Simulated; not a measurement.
Electron density at the Te nucleus

Computed with an electronic-structure code, PBE, all electrons solved with PAW datasets made for each crystal (scalar-relativistic, Gaussian nuclei). The density averaged over the nucleus is about 1,470,000 e/Å³, so differences from BiTe (Fm-3m) are given.

Unmarked cells are as deposited in a crystallographic database. A cell need not be the stable phase of its formula. Rows are drawn from cells with small computed forces and pressure, and only sets whose values lie well apart are shown.

```csv
crystal,Å³/atom,spin,Δρ(0) (e/Å³),Bader charge on Te
BiTe (Fm-3m),33.9,no,0,-0.42
NiTe (P63/mmc),18.2,no,-23,-0.02
TiTe₂ (P-3m1),26.8,no,-33,-0.68
YTe (Fm-3m),28.3,no,-75,-1.52
```

Bader charges come from the same cells on the default frozen-core PAW files.

(1) The isomer shift is α Δρ(0). For ¹²⁵Te the nucleus is larger in its excited state. Order the crystals from the most positive shift to the most negative.

Answers

(1) α is positive, so the highest density comes first: BiTe (Fm-3m), NiTe (P63/mmc), TiTe₂ (P-3m1), YTe (Fm-3m).

Run times: 8 timed runs behind this (inputs of 2 to 4 atoms) needed 13 s to 2.4 min of wall time each (median 25 s), on one thread (processor not recorded). The program was a development build.
